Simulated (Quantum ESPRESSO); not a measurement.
YbSe under changes of volume

One of the cells (25.244 Å³/atom); the others are scaled copies at fixed shape and fractional positions:

```xyz
2
Lattice="0.0000 2.9335 2.9335 2.9335 0.0000 2.9335 2.9335 2.9335 0.0000" Properties=species:S:1:pos:R:3 pbc="T T T"
Yb    0.0000    0.0000    0.0000
Se    2.9335    2.9335    2.9335
```

| Property | Result |
| --- | --- |
| Program | Quantum ESPRESSO 7.5 |
| Functional | PBEsol |
| Potentials or basis | SSSP 1.3 efficiency PBE |
| Cutoff | 748 eV |
| Density cutoff | 5987 eV |
| k mesh | 8 × 8 × 8 |
| Occupations | fermi-dirac, width 0.05 eV |
| Spin | collinear spin, ferromagnetic start |
| Starting moments | [1.0, 0.0] μB |

```tsv
volume (Å³/atom)	energy over the lowest point (meV/atom)	pressure (GPa)
23.729	0.00	-1.2
24.234	5.78	-2.4
24.739	14.91	-3.4
25.244	27.05	-4.3
25.749	41.83	-5.2
26.254	?	?
26.759	78.20	-6.4
```

Problem. What does the run at 26.254 Å³/atom give?

Solution. Energy over the lowest point 58.98 meV/atom; pressure -5.9 GPa.

Worked out: A Birch-Murnaghan fit of order 3 (a polynomial in V^(-2/3)) to the other rows has its minimum at 23.23 Å³/atom, just outside them, with B0 = V·E''(V) = 62 GPa and B' = 4.5. It gives 58.97 meV/atom at 26.254 Å³/atom, against the run's 58.98, and -dE/dV = -5.8 GPa, against -5.9.

Energies are extrapolated to zero smearing.

Caveats: the potentials were made for another functional, which shifts forces and pressure; without U or exact exchange the f levels are misplaced, which can close gaps and shift moments and volumes.

Run times: 7 timed runs behind this (PBEsol single point; inputs of 2 atoms) needed 98 s to 2.2 min of wall time each (median 1.9 min), on 2 MPI ranks of Arm Neoverse V1. Launch command: `OMP_NUM_THREADS=1 mpirun -n 2 pw.x -nk 2 -in pw.in > pw.out`. The hosts were shared with other jobs, which can slow a run.
